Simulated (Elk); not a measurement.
## Trends among crystals of one structure type (P6_3/mmc)

All 3 crystals share space group P6_3/mmc (No. 194) and the same kinds of sites, 6 atoms in the primitive cell. They are database entries and needn't be the stable phases. The set is a selection: crystals with gaps under 0.25 eV or an unconverged potential were left out. Cells are as listed.

Quantity: Kohn-Sham gaps on a k mesh. Level: TB-mBJ, all-electron APW+lo in Elk 11.2.3 with local patches, scalar-relativistic. Semilocal means LDA or PBEsol, as marked.

```json
{"crystal": "MoS₂", "cell (conventional)": "a = 3.169, c = 12.324 Å", "k mesh": "8×8×2", "smearing (eV)": "0.03", "semilocal": "PBEsol", "semilocal gap (eV)": "0.94", "TB-mBJ gap (eV)": "1.19", "c": "1.22"}
{"crystal": "MoSe₂", "cell (conventional)": "a = 3.288, c = 12.900 Å", "k mesh": "8×8×2", "smearing (eV)": "0.03", "semilocal": "PBEsol", "semilocal gap (eV)": "0.90", "TB-mBJ gap (eV)": "1.10", "c": "1.23"}
{"crystal": "Te₂Mo", "cell (conventional)": "a = 3.518, c = 13.974 Å", "k mesh": "8×8×2", "smearing (eV)": "0.03", "semilocal": "LDA", "semilocal gap (eV)": "?", "TB-mBJ gap (eV)": "?", "c": "?"}
```

**Question.** What did the calculation give for Te₂Mo?

**Answer.** semilocal gap = 0.78 eV, TB-mBJ gap = 0.89 eV, c = 1.18.

Known limits: no spin-orbit coupling on heavy atoms; the k mesh misses the point K, so gaps read on it can be too wide; TB-mBJ has no energy functional, levels alone carry meaning; the listed cell is idealised, measured hot or off later refinements (MoSe₂).

Cost: 6 timed runs behind this (inputs of 6 atoms) took 15 to 35 s of wall time each (median 20 s), on 2 threads of various Arm Neoverse processors. Launch command: `OMP_NUM_THREADS=2 elk`. The hosts were shared, so the times are rough.
